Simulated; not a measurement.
# Computed properties of CsEuCl3

```yaml
crystal:
  lattice:
    - [5.58800, 0.00000, 0.00000]
    - [0.00000, 5.58800, 0.00000]
    - [0.00000, 0.00000, 5.61900]
  atoms:
    - { symbol: Cs, position: [0.00000, 0.00000, 0.00000] }
    - { symbol: Eu, position: [0.50000, 0.50000, 0.51200] }
    - { symbol: Cl, position: [0.50000, 0.50000, 0.97400] }
    - { symbol: Cl, position: [0.00000, 0.50000, 0.50000] }
    - { symbol: Cl, position: [0.50000, 0.00000, 0.50000] }
```

Atom numbers follow the list: Cs1, Eu2, Cl3, Cl4, Cl5.

The geometry is COD entry 2101581, unchecked; take it as a test cell.

Where the f shell is localised, expect the real compound to differ from this run without U.

Other magnetic orders may lie lower; this is the state that the run reached.

No spin–orbit coupling, which matters for the heavy atoms here.

All numbers are computed: DFT, PBE, all-electron LAPW, scalar-relativistic; DFT, PBE, PAW with the program's default frozen-core files, scalar-relativistic.

For LAPW: a Γ-centred 6×6×6 k mesh, Fermi–Dirac smearing of 0.08 eV, basis error target 0.5 meV/atom, spin-polarised from start moments Eu2 7 μB. PAW takes a cutoff of 420 eV at this cell. The runs share mesh, smearing and spin set-up. Values come from LAPW unless marked.

```json
{"Löwdin charges (with 0.11 e of the cell spilling out of the atomic basis, so their sizes and signs hang on that basis)": "Cs1 0.86, Eu2 0.29, Cl3 -0.34, Cl4 -0.35 e", "Volume per atom": "35.09 Å³"}
```

Task: Give the computed value. Stress xx, yy, zz (compression positive).

Result: 1.11, 1.11, 2.11 GPa.

Task: Predict this quantity. Largest force.

Result: 1.269 eV/Å on Cl3.

Task: Give the computed value. Pressure at this cell.

Result: 14.4 kbar.

Task: Give the computed value. Moments in the spheres.

Result: Cs1 0.00, Eu2 6.89, Cl3 -0.01, Cl4 -0.01 μB.

Task: Give the computed value. Bader charges (from the PAW run).

Result: Cs1 +0.88, Eu2 +1.53, Cl3 -0.80, Cl4 -0.81 e.

Task: Moment of the cell: what does the calculation give?

Result: 7.00 μB.

Task: Give the computed value. Band gap.

Result: 0.63 eV, direct at Γ.

Of two timed runs behind this (inputs of 5 atoms), the shorter needed 72 s of wall time and the longer 4 min, on 2 threads (processor not recorded). The program was a development build.
